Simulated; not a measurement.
A run of the program:

input.yaml

```yaml
crystal:
  lattice:
    - [-1.6624996, 1.6624996, 5.70069652]
    - [1.6624996, -1.6624996, 5.70069652]
    - [1.6624996, 1.6624996, -5.70069652]
  atoms:
    - { symbol: Ta, position: [0.74958442, 0.74958442, 0.0] }
    - { symbol: Ta, position: [0.49958442, 0.99958442, 0.5] }
    - { symbol: P, position: [0.16641757, 0.16641757, 0.0] }
    - { symbol: P, position: [0.91641757, 0.41641757, 0.5] }
hamiltonian:
  xc: pbe
  pseudopotentials: { kind: paw }
kpoints:
  mp_grid: { grid: [8, 8, 8] }
scf:
  occupations: { method: fermi_dirac, width: 0.05 }
phonons:
  method: dfpt
```

Potentials or basis: built-in PAW.

The run is started by

```console
$ dft run input.yaml --threads 2 --pin off --max-ram 5632MiB --backend cpu --events-out ev --progress --plain --runs-dir out
```

Hardware: 2 threads of AMD EPYC 9R45 96-Core Processor (Zen 5), with other jobs on the host.

Question: How long does it take, and how much memory?

Answer: It took 36 s on 2 threads of AMD EPYC 9R45 96-Core Processor (Zen 5), with other jobs on the host, peak memory 0.92 GiB. Counts: scf iterations 8, plane waves 1215, k points 95, bands 22.
